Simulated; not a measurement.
A (111) slab of ZrSi$_{2}$ (Cmcm (No. 63)), 15 planes, outer planes Si (top) and ZrSi (bottom), with 30 atoms (Zr10Si20) in a surface cell of A = 38.347 Å², as cut from the bulk:

```yaml
crystal:
  lattice:
    - [5.18383, 0.00000, 0.00000]
    - [-1.30214, 7.39735, 0.00000]
    - [0.00000, 0.00000, 26.98396]
  atoms:
    - { symbol: Si, position: [0.85850, 0.94143, 0.27794] }
    - { symbol: Zr, position: [0.33378, 0.84303, 0.28274] }
    - { symbol: Zr, position: [0.69229, 0.27974, 0.31022] }
    - { symbol: Si, position: [0.16757, 0.18133, 0.31502] }
    - { symbol: Si, position: [0.01966, 0.59252, 0.34374] }
    - { symbol: Si, position: [0.51944, 0.59163, 0.34379] }
    - { symbol: Si, position: [0.37153, 0.00282, 0.37251] }
    - { symbol: Zr, position: [0.84681, 0.90441, 0.37731] }
    - { symbol: Zr, position: [0.20532, 0.34112, 0.40479] }
    - { symbol: Si, position: [0.68060, 0.24272, 0.40959] }
    - { symbol: Si, position: [0.53270, 0.65391, 0.43831] }
    - { symbol: Si, position: [0.03247, 0.65301, 0.43836] }
    - { symbol: Si, position: [0.88456, 0.06420, 0.46708] }
    - { symbol: Zr, position: [0.35985, 0.96580, 0.47188] }
    - { symbol: Zr, position: [0.71835, 0.40250, 0.49936] }
    - { symbol: Si, position: [0.19363, 0.30410, 0.50416] }
    - { symbol: Si, position: [0.04573, 0.71529, 0.53288] }
    - { symbol: Si, position: [0.54550, 0.71439, 0.53292] }
    - { symbol: Si, position: [0.39760, 0.12558, 0.56164] }
    - { symbol: Zr, position: [0.87288, 0.02718, 0.56645] }
    - { symbol: Zr, position: [0.23138, 0.46389, 0.59392] }
    - { symbol: Si, position: [0.70667, 0.36548, 0.59872] }
    - { symbol: Si, position: [0.55876, 0.77667, 0.62745] }
    - { symbol: Si, position: [0.05854, 0.77578, 0.62749] }
    - { symbol: Si, position: [0.91063, 0.18697, 0.65621] }
    - { symbol: Zr, position: [0.38591, 0.08856, 0.66101] }
    - { symbol: Zr, position: [0.74442, 0.52527, 0.68849] }
    - { symbol: Si, position: [0.21970, 0.42687, 0.69329] }
    - { symbol: Si, position: [0.07179, 0.83806, 0.72201] }
    - { symbol: Si, position: [0.57157, 0.83716, 0.72206] }
```

All numbers below come from DFT PBEsol, scalar-relativistic, plane waves, PAW. Plane waves to 420 eV, a k mesh through Γ of 7×5×1 on the computed 30-atom cell and Gaussian smearing (0.10 eV); no spin polarisation. A dipole correction removes the field between periodic images along c.

Against the same 30 atoms in the bulk, the slab as cut lies 9.794 eV higher and the relaxed slab 8.892 eV higher.

Q: Work out the surface energy before and after relaxation.

A: The slab has two faces, so γ = (E_slab − N·E_bulk)/(2A), the mean of both. As cut: 9.794/(2 × 38.347) = 0.1277 eV/Å², and 1 eV/Å² = 16.02 J/m², so γ = 2.05 J/m². Relaxed: 8.892/(2 × 38.347) = 0.1159 eV/Å² = 1.86 J/m². Relaxation recovers 9 % of the cost of cutting.

Q: What is the ideal work of this cut, per area?

A: Griffith's ideal work is 2γ: 4.09 J/m² if the new faces stay rigid, 3.71 J/m² if they relax. Other cuts parallel to this plane can cost less. One thickness was run, 15 planes, so γ can still shift with it.

Most of the cost of this cut is the loss of bonds, which relaxation can't restore: letting the atoms move recovers only 9 % of it. ZrSi₂ is built from Si square nets and zigzag Si chains, held together by Zr–Si bonding. A (111) plane runs obliquely through this layered arrangement, so it severs covalent Si–Si links as well as Zr–Si contacts instead of following a weakly bonded gap. The modest energy gain suggests that the surface atoms mainly adjust their remaining bonds and back-bonds, while the metallic electrons screen part of the disturbance.

The two faces differ in composition, so they needn't share the cost or the relaxation gain equally. The work of separation is well defined for the pair, but the total energies don't show whether the Si or the ZrSi termination is the more favourable. Nor do they exclude a reconstruction with a larger surface period, in which under-coordinated Si atoms could form new bonds and lower the energy further.

Wall times, where recorded: PBEsol single point (2 runs, 6 to 30 atoms), 7 s to 2.5 min each on 4 threads of Arm Neoverse V2; PBEsol cell relaxation (6 atoms), 9 min on one thread of Intel Xeon at 2.5 GHz (Skylake/Cascade Lake); PBEsol relaxation (30 atoms), 17 min on 4 threads of Arm Neoverse V2. Launch command of the longest: `dft run input.yaml --threads 4 --pin off --max-ram 10240MiB --backend cpu --events-out ev --progress --plain --runs-dir out`. The times give a sense of scale, and aren't a controlled comparison. The hosts were shared, so the times are rough. The program was a development build.
